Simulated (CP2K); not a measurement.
Here is a CP2K 2026.2 calculation.

Contents of b2w_scf.inp:

```
&GLOBAL
  PROJECT b2w_scf
  RUN_TYPE ENERGY_FORCE
  PRINT_LEVEL LOW
&END GLOBAL
&FORCE_EVAL
  METHOD QS
  STRESS_TENSOR ANALYTICAL
  &DFT
    BASIS_SET_FILE_NAME BASIS_MOLOPT_UZH
    POTENTIAL_FILE_NAME POTENTIAL_UZH
    &MGRID
      CUTOFF 450
      REL_CUTOFF 60
      NGRIDS 4
    &END MGRID
    &QS
      METHOD GPW
      EPS_DEFAULT 1.0E-10
    &END QS
    &KPOINTS
      SCHEME MONKHORST-PACK 10 10 9
      GAMMA_CENTERED T
      SYMMETRY T
      SYMMETRY_BACKEND SPGLIB
    &END KPOINTS
    &SCF
      SCF_GUESS ATOMIC
      EPS_SCF 1.0E-6
      MAX_SCF 100
      ADDED_MOS 15
      CHOLESKY OFF
      EPS_EIGVAL 1.0E-7
      &DIAGONALIZATION ON
        ALGORITHM STANDARD
      &END DIAGONALIZATION
      &MIXING ON
        METHOD BROYDEN_MIXING
        ALPHA 0.4
        BETA 1.5
        NBUFFER 8
      &END MIXING
      &SMEAR ON
        METHOD GAUSSIAN
        SIGMA [eV] 0.05
      &END SMEAR
    &END SCF
    &XC
      &XC_FUNCTIONAL
        &GGA_X_PBE
        &END GGA_X_PBE
        &GGA_C_PBE
        &END GGA_C_PBE
      &END XC_FUNCTIONAL
    &END XC
    &PRINT
      &KPOINTS ON
      &END KPOINTS
      &MULLIKEN ON
      &END MULLIKEN
      &MO ON
        ENERGIES T
        OCCUPATION_NUMBERS T
        &EACH
          QS_SCF 0
        &END EACH
        ADD_LAST NUMERIC
      &END MO
    &END PRINT
  &END DFT
  &SUBSYS
    &CELL
      ABC 3.0200000000 3.0200000000 3.0500000000
      ALPHA_BETA_GAMMA 90.0000000000 90.0000000000 120.0000000003
      PERIODIC XYZ
    &END CELL
    &COORD
      SCALED
      W   0.0000000000 0.0000000000 0.0000000000
      B   0.6666666667 0.3333333333 0.5000000000
      B   0.3333333333 0.6666666667 0.5000000000
    &END COORD
    &KIND W
      BASIS_SET TZVP-MOLOPT-PBE-GTH-q14
      POTENTIAL GTH-PBE-q14
    &END KIND
    &KIND B
      BASIS_SET TZVP-MOLOPT-PBE-GTH-q3
      POTENTIAL GTH-PBE-q3
    &END KIND
    &PRINT
      &ATOMIC_COORDINATES ON
      &END ATOMIC_COORDINATES
      &CELL ON
      &END CELL
    &END PRINT
  &END SUBSYS
  &PRINT
    &FORCES ON
    &END FORCES
    &STRESS_TENSOR ON
    &END STRESS_TENSOR
  &END PRINT
&END FORCE_EVAL
```

Potentials or basis: POTENTIAL_UZH W GTH-PBE-q14, B GTH-PBE-q3; TZVP-MOLOPT-PBE-GTH basis.

Launch:

```sh
$ OMP_NUM_THREADS=1 cp2k.psmp -i b2w_scf.inp -o b2w_scf.out
```

Problem. Predict the Mulliken charges.

Solution. W -1.04; B +0.52 e.

Problem. Estimate the largest force.

Solution. 0.071 eV/Å.

Problem. Estimate the pressure.

Solution. -129.6 GPa.

Stress tensor (GPa, compression positive):
```
-157.69    0.00    0.00
   0.00 -154.54    0.00
   0.00    0.00  -76.70
```

Caveat: the pressure on the cell as given is tens of GPa; the basis of atomic orbitals isn't converged, which shifts pressures, moduli and gaps. The run has no spin-orbit coupling, so splittings on W are missing.

Run time: the PBE single point behind this (3 atoms in its input) took 2.3 min of wall time on one thread of Arm Neoverse V2. The host was shared with other jobs, which can slow a run.
